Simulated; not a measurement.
MgTe, 2 atoms in the cell. It takes space group Fm-3m (No. 225, cubic). Conventional cell: a = 5.945 Å, b = 5.945 Å, c = 5.945 Å, α = 90.00°, β = 90.00°, γ = 90.00°. Around Te (site symmetry m-3m) lie 6 Mg at 2.97 Å. Mg (site symmetry m-3m) is surrounded by 6 Te at 2.97 Å. The cell comes from a database or a generator and needn't be the stable form of this composition.

| Quantity | Value |
| --- | --- |
| Program | unnamed code |
| Task | single point |
| Functional | HSE06 form with a typed share of exact exchange |
| Potentials or basis | built-in PAW |
| Cutoff | 420 eV (not typed: the program's choice for these potentials) |
| k mesh | 4 × 4 × 4 |
| Occupations | fermi-dirac, width 0.05 eV |
| Spin | no spin polarisation |
| Screening (1/Å) | 0.2 |
| Share of exact exchange | 0.5 |

Potentials or basis: built-in PAW.

Launch:

```sh
$ dft run input.yaml --threads 2 --pin off --max-ram 5632MiB --backend cpu --events-out ev --progress --plain --runs-dir out
```

Hardware: 2 threads of Intel(R) Xeon(R) 6975P-C (Granite Rapids), on a shared host.

Task: Estimate the wall time of this run.

Result: It took 5.5 s on 2 threads of Intel(R) Xeon(R) 6975P-C (Granite Rapids) (shared host), peak memory 0.75 GiB. Counts: scf iterations 15, plane waves 965, k points 8, bands 17.
